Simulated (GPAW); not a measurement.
# Ga (C2/c) in GPAW: equation of state with r2SCAN

Aim: the equation of state of Ga with r2SCAN.

Everything below comes from runs of GPAW 26.7.0. Logs are shortened: lines on timing, memory, paths and dates and some standing lists are left out, and cuts for length are marked. The log counts tension as positive stress, the text compression.

### 1 The structure

Symmetry: C2/c, No. 15, monoclinic system. Conventional cell: a = 2.766 Å, b = 8.053 Å, c = 3.332 Å, α = 90.00°, β = 92.02°, γ = 90.00°. Ga (site symmetry 2) has 8 Ga at 2.69 to 2.92 Å as nearest neighbours.

This isn't the form of Ga at room conditions, which is orthorhombic.

### 2 Equation of state, r2SCAN

The input, run.py:

```python
from ase import Atoms
from ase.eos import EquationOfState
from ase.io import Trajectory
from ase.units import GPa
from ase.parallel import parprint
from gpaw import GPAW, PW

atoms = Atoms(['Ga', 'Ga'],
              cell=[[1.383, -4.0265, 0.0],
                    [1.383, 4.0265, 0.0],
                    [-0.1174474948, 0.0, 3.3299294416]],
              scaled_positions=[[0.131, 0.869, 0.75],
                                [0.869, 0.131, 0.25]],
              pbc=True)

traj = Trajectory('eos.traj', 'w')
volumes, energies = [], []
for x in [0.94, 0.96, 0.98, 1.0, 1.02, 1.04, 1.06]:
    a = atoms.copy()
    a.set_cell(atoms.cell * x**(1 / 3), scale_atoms=True)
    calc = GPAW(mode=PW(600),
                xc='MGGA_X_R2SCAN+MGGA_C_R2SCAN',
                kpts={'size': (8, 8, 7), 'gamma': True},
                occupations={'name': 'fermi-dirac', 'width': 0.05},
                nbands=10,
                convergence={'density': 1e-05, 'energy': 1e-05},
                maxiter=150,
                txt=f'eos-{x:.2f}.txt')
    a.calc = calc
    energies.append(a.get_potential_energy(force_consistent=True))
    volumes.append(a.get_volume())
    p = -a.get_stress()[:3].mean() / GPa
    calc.write(f'eos-{x:.2f}.gpw')
    traj.write(a)
    parprint(f'{x:.2f} {volumes[-1]:10.4f} A^3 {energies[-1]:14.6f} eV {p:9.3f} GPa', flush=True)

v0, e0, B = EquationOfState(volumes, energies, eos='birchmurnaghan').fit()
parprint(f'V0 = {v0:.4f} A^3, E0 = {e0:.6f} eV, B0 = {B / GPa:.2f} GPa')
```

Potentials or basis: GPAW PAW data sets (gpaw-data 1.2.1), pw.

Command:

```console
$ OMP_NUM_THREADS=1 mpirun -n 4 gpaw python run.py
```

What it wrote:

```text
__  _  _
 | _ |_)|_||  |
 |__||  | ||/\| - 26.7.0

Input parameters:
  mode=PW(ecut=600.0),
  convergence={'density': 1e-05, 'energy': 1e-05},
  kpts=MonkhorstPack(size=(8, 8, 7), gamma=True),
  maxiter=150,
  nbands=10,
  occupations=Occupations(name='fermi-dirac', width=0.05),
  xc=XC(name='MGGA_X_R2SCAN+MGGA_C_R2SCAN')

Diagonalizing LCAO Hamiltonian
Converting LCAO to pw mode

           Ga

       Ga

Atoms  # Å, Bohr magnetons
|   | symbol |        x |         y |        z |    initial magnetic moments |
|---|--------|----------|-----------|----------|-----------------------------|
| 0 |     Ga | 1.268480 |  2.910896 | 2.446464 | ( 0.0000,  0.0000,  0.0000) |
| 1 |     Ga | 1.326005 | -2.910896 | 0.815488 | ( 0.0000,  0.0000,  0.0000) |

Unit cell  # Å
| periodic |         x |         y |        z |  lengths |     angles |
|----------|-----------|-----------|----------|----------|------------|
|      yes |  1.354768 | -3.944303 | 0.000000 | 4.170483 |  90.656069 |
|      yes |  1.354768 |  3.944303 | 0.000000 | 4.170483 |  90.656069 |
|      yes | -0.115050 |  0.000000 | 3.261953 | 3.263981 | 142.087422 |

Number of symmetries: 2
Symmetry operations  # r_c * U_cc + t_c -> r_c
|   | kind |            matrix            |
|---|------|------------------------------|
| 0 |  E   |  1, 0, 0,  0, 1, 0,  0, 0, 1 |
| 1 |  i   | -1, 0, 0,  0,-1, 0,  0, 0,-1 |

BZ-sampling:
  Number of BZ points: 448
  Number of IBZ points: 226

  Monkhorst-Pack size: [8, 8, 7]
  Monkhorst-Pack shift: [0.0625, 0.0625, 0.0]

K-points  # in reciprocal-cell coordinates
|     |                                coordinates |     weight |
|-----|--------------------------------------------|------------|
|   0 | (  0.00000000,   0.00000000,   0.00000000) | 0.00223214 |
|   1 | (  0.00000000,   0.00000000,   0.14285714) | 0.00446429 |
|   2 | (  0.00000000,   0.00000000,   0.28571429) | 0.00446429 |
|   3 | (  0.00000000,   0.00000000,   0.42857143) | 0.00446429 |
|   4 | (  0.00000000,   0.12500000,  -0.42857143) | 0.00446429 |
|   5 | (  0.00000000,   0.12500000,  -0.28571429) | 0.00446429 |
|   6 | (  0.00000000,   0.12500000,  -0.14285714) | 0.00446429 |
|   7 | (  0.00000000,   0.12500000,   0.00000000) | 0.00446429 |
|   8 | (  0.00000000,   0.12500000,   0.14285714) | 0.00446429 |
|   9 | (  0.00000000,   0.12500000,   0.28571429) | 0.00446429 |
| ... |                                            |            |
| 225 | (  0.50000000,   0.50000000,   0.42857143) | 0.00446429 |

Plane wave coefficients: 1183
Cutoff: 600.0 eV

Spin-components: 1 (collinear spins)
Bands:           10
Projectors:      10
Spin-degeneracy: 2
Datatype:        complex128

Parallelization:
  kpt:    4
  domain: 1
  band:   1

Density:
  Valence electrons: 6.0
  Components: 1
  Grid points: [24 24 20]
  Charge: 0.0  # |e|

Potential:
  Grid points: [24 24 20]

species:
  Ga:
    name:    Gallium
    Z:       31.0
    valence: 3
    core:    28
    charge:  0.0  # [|e|]
    compensation charges:
      type: gauss
      rc: 0.37  # [Å]
      lmax: 2
    cutoffs:
      filter: 2.06  # [Å]
      core: 4.17  # [Å]
    projectors
    | kind |    occ | energy [eV] | rcut [Å] |
    |------|--------|-------------|----------|
    |   4s |  2.000 |      -8.945 |    1.164 |
    |   4p |  1.000 |      -2.580 |    1.164 |
    |    s |        |      18.266 |    1.164 |
    |    p |        |      24.631 |    1.164 |
    |    d |        |       0.000 |    1.164 |

    Using partial waves for Ga as LCAO basis

Reference energy: -105769.343058  # eV

eigensolver:
  PPCG
  Converge bands: occupied
  niter=2

density mixing:
  MSR1-Mixer
  Pratt-step length: 0.05
  Maximum mixing coefficient: 0.75
  Old densities: 10
  SVD Regularization: 0.005
  Good broyden scale: 1.0
  Trust region scale: 1.0
  Backstep threshold: 4.0
  History deletion threshold: 6.0
  Fourier metric: weight=20.0, sigma=0.015

occupation numbers:
  Fermi-Dirac:
    width: 0.0500  # eV

poisson solver:
  ecut: 4800.0  # eV

xc functional:
  name: MGGA_X_R2SCAN+MGGA_C_R2SCAN with 2 nearest neighbor stencil

convergence criteria:
- Maximum integral of absolute [dens]ity change: 1e-05 electrons / valence electron
- Maximum [total energy] change in last 3 cyles: 1e-05 eV / valence electron
- Maximum integral of absolute [eigenst]ate change: 4e-08 eV^2 / valence electron
maximum number of iterations: 150

SCF iterations
|iter     | |      energy | eigst |  dens |
|---------|-|-------------|-------|-------|
|iter:   1| |  -20.244275 | -0.78 |       |
|iter:   2| |  -20.112655 | -2.60 | -1.12 |
|iter:   3| |-1764.449087 | +2.77 | -1.09 |
|iter:   4| |  -19.179756 | +1.96 | +1.11 |
|iter:   5| |  -20.213430 | -0.64 | -1.24 |
|iter:   6| |  -20.212168 | -2.58 | -1.51 |
|iter:   7| |  -20.212402 | -3.75 | -1.72 |
|iter:   8| |  -20.212648 | -4.61 | -1.99 |
|iter:   9| |  -20.212766 | -4.43 | -2.29 |
|iter:  10| |  -20.212770 | -6.55 | -3.26 |
|iter:  11| |  -20.212770c| -8.01c| -3.84 |
|iter:  12| |  -20.212770c| -7.56c| -3.87 |
|iter:  13| |  -20.212770c| -7.56c| -4.06 |
|iter:  14| |  -20.212770c| -8.12c| -4.44 |
|iter:  15| |  -20.212770c| -8.60c| -4.84 |
|iter:  16| |  -20.212770c| -9.69c| -6.40c|

Converged in 16 steps
Energy contributions relative to reference atoms: (reference = -105769.343058)

Energy contributions:
  Kinetic:          24.626263
  Coulomb:         -19.437215
  Zero:             -0.012648
  External:          0.000000
  Xc:              -25.386196
  Entropy:          -0.005946
  Spinorbit:         0.000000
  ----------------------------
  Free energy:     -20.215743
  Extrapolated:    -20.212770

dipole moment: (-0.000038, -0.000000, -0.000048)  # |e|*Ang

Fermi level: 7.023
Eigenvalues  # (at kpt = [0.000, 0.000, 0.000])
| band index |      eig [eV] | occ [0-2] |
|------------|---------------|-----------|
|          0 |        -5.430 |     2.000 |
|          1 |         4.376 |     2.000 |
|          2 |         5.489 |     2.000 |
|          3 |         8.588 |     0.000 |
|          4 |        12.780 |     0.000 |
|          5 |        17.597 |     0.000 |
|          6 |        18.208 |     0.000 |
|          7 |        18.376 |     0.000 |
|          8 |        18.779 |     0.000 |
|          9 |        20.207 |     0.000 |

No gap
No difference between direct/indirect transitions

Stress tensor  # eV/Ang^3
|         x |         y |         z |
|-----------|-----------|-----------|
| -0.001816 | -0.000000 |  0.006807 |
| -0.000000 | -0.031004 | -0.000000 |
|  0.006807 | -0.000000 | -0.025356 |

# Writing to eos-0.94.gpw (mode='')
```

It took 5.2 min on 4 MPI ranks of Arm Neoverse V2, shared host; peak memory 0.46 GiB.

Results:

| Item | Value |
| --- | --- |
| Equilibrium volume | 18.22 Å³/atom (rough: see the caveat) |
| Bulk modulus at fixed shape and positions | 61 GPa (rough) |

Energy against volume, from the lowest point:
```tsv
volume (Å³/atom)	energy (meV/atom)
17.431	7.13
17.801	1.83
18.172	0.00
18.543	1.09
18.914	4.64
19.285	10.41
19.656	18.15
```

Caveat: the cell was scaled at fixed shape and fractional positions, which overstates the stiffness of a crystal with free parameters, most of all of layers and chains; the PAW data sets were made with another functional, which shifts forces and pressure a little; the program warned that so skewed a cell can give wrong results.
